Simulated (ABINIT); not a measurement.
Runs of ABINIT 10.8.3 (patched build) on TaC. The structure is cubic, space group Fm-3m (No. 225). The conventional cell has a = 4.446 Å, b = 4.446 Å, c = 4.446 Å, α = 90.00°, β = 90.00°, γ = 90.00°. Around Ta (site symmetry m-3m) lie 6 C at 2.22 Å. Around C (site symmetry m-3m) lie 6 Ta at 2.22 Å. 

| task | level | potentials or basis | k mesh | cutoff (eV) | fine-grid cutoff | gap on the mesh (eV) | pressure (GPa) |
| --- | --- | --- | --- | --- | --- | --- | --- |
| band structure | r2SCAN | unnamed-code PAW PBE default generated set, frozen core | 10 × 10 × 10 | 490 | 979.61 eV | none | (b) |
| band structure | r2SCAN | SG15 NC PBE v1.2 | 10 × 10 × 10 | 1306 | - | none | -6.6 |
| band structure | r2SCAN | PseudoDojo NC SR PBE v0.4.1 standard | 10 × 10 × 10 | 1333 | - | none | 2.8 |
| single point | PBE | PseudoDojo NC SR PBE v0.4.1 standard | 8 × 8 × 8 | 844 | - | none | - |
| band structure | r2SCAN | unnamed-code NC r2SCAN | 10 × 10 × 10 | 1469 | - | none | (a) |
| band structure | r2SCAN | JTH PAW PBE v2.0 | 10 × 10 × 10 | 626 | 1224.51 eV | none | 4.9 |

Alike in all rows: no spin polarisation; cell as given; smearing fermi-dirac 0.05 eV.

Question: Fill in the values left out.

Answer: (a) 4.4; (b) 3.2.

Caveats: spin-orbit coupling is left out, which moves the levels of the heavy elements (some runs); the PAW data sets were made with another functional, which shifts forces and pressure a little (some runs); the potentials were made for another functional, which shifts forces and pressure (some runs); the atomic spheres overlap (some runs); a meta-GGA on potentials with a model core is unreliable (some runs).

A k mesh can miss the band edges, and the runs leave out spin-orbit coupling on Ta.

A gap of «none» marks a metal or a gap under the smearing width.

The runs don't all hold the same shells in valence.

Wall-clock times with 2 atoms in the input: PBE single point, 6.3 s; r2SCAN band structure (5 runs), 47 s to 6.1 min each. They ran on 4 MPI ranks of Arm Neoverse V1. Launch command: `mpirun --bind-to none -np 4 abinit run.abi > log 2>&1`. This isn't a like-for-like benchmark. The hosts were shared with other jobs, which can slow a run.
